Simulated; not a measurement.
**ZnIr (P-6m2), symmetry broken, then relaxed**

The calculation used DFT PBEsol, scalar-relativistic, plane waves, PAW. Cutoff 420 eV, Γ-centred 12×12×8 k-points, Gaussian smearing of 0.15 eV. Spin–orbit coupling is left out, which can shift energies with elements as heavy as these. No spin polarisation. Energies are free energies at this smearing, counted from the undisturbed cell; pressure is positive in compression.

The starting cell (relaxed at this level; it needn't be the usual structure):

```xyz
2
Lattice="2.7577 0.0000 0.0000 -1.3789 2.3883 0.0000 0.0000 0.0000 4.1534" Properties=species:S:1:pos:R:3 pbc="T T T"
Zn    1.3789    0.7961    2.0767
Ir    2.7577    0.0000    0.0000
```

The atoms are displaced (Å, in the unstrained cell):

```tsv
atom	ux	uy	uz
Zn1	-0.102	-0.254	0.066
Ir2	0.102	0.254	-0.066
```

The cell is strained by (0.0008, 0.0065, -0.0074, 0.0247, -0.0013, -0.0076) (xx, yy, zz, yz, xz, xy; engineering shear). Cell and atoms are then relaxed.

Q: Does the relaxation return to the undisturbed structure?

A: Yes (up to a choice of domain or origin): same space group and volume, and an energy 0.0 meV/atom from it. The disturbance itself cost 254.9 meV/atom. The final space group reads P-6m2 (tolerance 0.05 Å) and the volume changes by 0.07 %.

Final structure:

```
Zn Ir
1.0
     2.75935    0.00000   -0.00003
    -1.37968    2.38982   -0.00002
    -0.00005   -0.00001    4.15141
Zn Ir
1 1
Direct
  0.66668 0.33334 0.50000
  0.99999 0.99999 0.00000
```

The relaxation, step by step (energy from the first step; small jumps at an unchanged geometry come where the plane waves are selected anew for the new cell):

| step | ΔE (meV/atom) | largest force component (eV/Å) | pressure (GPa) |
| --- | --- | --- | --- |
| 1 | 0.0 | 2.504 | 10.39 |
| 2 | -175.4 | 0.532 | 4.46 |
| 3 | -250.5 | 0.111 | 1.14 |
| 4 | -254.9 | 0.004 | -0.22 |
| 5 | -254.9 | 0.000 | -0.02 |
| 6 | -254.9 | 0.000 | -0.03 |

Cost: 3 runs of about 7.2 core-minutes in all, on Intel Xeon Processor @ 2.50GHz (Skylake/Cascade Lake) (shared hosts).